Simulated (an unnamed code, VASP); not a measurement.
# Ni in VASP and in the unnamed code

```
Ni
1.0
     0.00000    3.53470    3.53470
     1.76735    0.00000    1.76735
     1.76735    1.76735    0.00000
Ni
2
Direct
  0.00000 0.00000 0.00000
  0.50000 0.00000 0.00000
```

Alike in both runs: task single point; functional PBE; k mesh 6 × 12 × 12; occupations fermi-dirac, width 0.05 eV; no spin polarisation.

|  | VASP | unnamed code |
| --- | --- | --- |
| version | VASP 6.6.1 | unnamed code |
| potentials or method | VASP PAW PBE potentials, release 64 (Ni) | PAW, plane waves, scalar-relativistic |
| plane-wave cutoff (eV) | 520 | 420 |
| valence electrons in the cell | 20 | 36 |

VASP gave:

| Item | Value |
| --- | --- |
| pressure (GPa) | -3.8 |

Question: What did the unnamed code give for the same quantities?

Answer: Pressure (GPa): -3.9.

The two sets of potentials don't hold the same shells in valence.

Caveats: the run has no spin polarisation. Spin polarisation is off, so any magnetic state and its effect on volume and gap are missing.
